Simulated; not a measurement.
## Several inputs for InPH₄O₆

Cell: a measured structure from the Crystallography Open Database (COD) whose atoms were relaxed with PBE, the cell held.

Space group P2_1/c (No. 14); a = 5.4508, b = 10.2229, c = 10.2997 Å, β = 120.44°.

| site | Wyckoff | site symmetry | x | y | z |
| --- | --- | --- | --- | --- | --- |
| In | 4e | 1 | 0.8843 | 0.6734 | 0.2936 |
| H5 | 4e | 1 | 0.0953 | 0.4612 | 0.2522 |
| H9 | 4e | 1 | 0.3753 | 0.5479 | 0.3019 |
| H13 | 4e | 1 | 0.6283 | 0.6553 | 0.9770 |
| H17 | 4e | 1 | 0.4055 | 0.6820 | 0.0307 |
| P | 4e | 1 | 0.2701 | 0.8563 | 0.1761 |
| O25 | 4e | 1 | 0.0599 | 0.8371 | 0.2345 |
| O29 | 4e | 1 | 0.1665 | 0.7820 | 0.0251 |
| O33 | 4e | 1 | 0.5663 | 0.8009 | 0.2945 |
| O37 | 4e | 1 | 0.2929 | 0.0054 | 0.1531 |
| O41 | 4e | 1 | 0.1637 | 0.5524 | 0.2518 |
| O45 | 4e | 1 | 0.5853 | 0.6341 | 0.0574 |

One atom of each set is listed.

Reference run. Computed with an electronic-structure code: DFT, PBE, plane waves and PAW, scalar-relativistic, 420 eV cutoff, Γ-centred 5×3×3 k-points, Fermi–Dirac smearing 0.02 eV.

It gives V_zz (10²¹ V/m²) O45 -12.74 (η 0.62), H13 3.20 (η 0.11), In -2.70 (η 0.53), among others. Each of these runs changes the input as listed (caps on SCF iterations aside):

A. scf.occupations.method: fermi_dirac → gaussian; scf.occupations.width: 0.02 → 0.05; basis.ecutrho_ratio: not typed → 9
B. hamiltonian.xc: pbe → revpbe

Problem. Which of these changes matter for the gradients?

Solution. 

| run | O45 V_zz (η) | H13 V_zz (η) | In V_zz (η) | largest change of a gradient tensor, all atoms | note |
| --- | --- | --- | --- | --- | --- |
| A | -12.74 (0.62) | 3.21 (0.11) | -2.71 (0.53) | 0.01 | converged |
| B | -12.98 (0.63) | 3.19 (0.11) | -2.69 (0.53) | 0.26 | converged |

Run B moves them most, on O45 (V_zz from -12.74 to -12.98); against its own size the tensor moves most on O41 among sites above 0.3 (by 0.26, V_zz from -12.16 to -12.39).

On the reference run: Without spin–orbit coupling (the program notes it for In) the gradients can shift by some per cent, and by up to a factor of two, as the program warns. The lattice is static: at room temperature water may turn and average the couplings of its hydrogen. The database positions were far from equilibrium, so the relaxed structure may not be the compound's real one.

Run times: 3 timed runs behind this (inputs of 48 atoms) needed 22 s to 2.3 min of wall time each, on 4 threads of Intel Xeon 6975P-C (Granite Rapids). Launch command: `dft run input.yaml --threads 4 --pin off --max-ram 8192MiB --backend cpu --events-out ev --progress --plain --runs-dir out`. The hosts were shared with other jobs. The program was a development build.
